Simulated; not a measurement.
## NaI across functionals

```
Na I
1.0
     0.00000    3.23640    3.23640
     3.23640    0.00000    3.23640
     3.23640    3.23640    0.00000
Na I
1 1
Direct
  0.00000 0.00000 0.00000
  0.50000 0.50000 0.50000
```

Atoms are numbered in the order listed.

The cell is COD entry 9008681, as deposited and not checked against the literature; nothing was relaxed.

Spin–orbit coupling is left out, though it moves levels of the heavy atoms by tenths of an eV or more.

One fixed cell is solved with several functionals by all-electron LAPW, scalar-relativistically. A positive pressure means that the functional wants a larger cell.

Settings: a Γ-centred 7×7×7 k mesh, Fermi–Dirac smearing of 0.01 eV, basis error target 1 meV/atom, no spin polarisation.

```csv
setting,P (GPa),gap over the k mesh and a high-symmetry path (eV),"lowest level at Γ above −25 eV, from the valence-band top or, without a gap, the Fermi level (eV)"
PBE,0.43,3.64,-22.44
LDA,-1.63,3.33,-22.40
PBEsol,-0.50,3.51,-22.28
r²SCAN,?,?,-23.23
```

What belongs in the row "r²SCAN", column "gap over the k mesh and a high-symmetry path (eV)"?

4.43.

Give the missing entry: row "r²SCAN", column "P (GPa)".

-0.10.

Cost: 4 timed runs behind this (inputs of 2 atoms) needed 3.2 to 6.9 s of wall time each, on one thread (processor not recorded). The program was a development build.
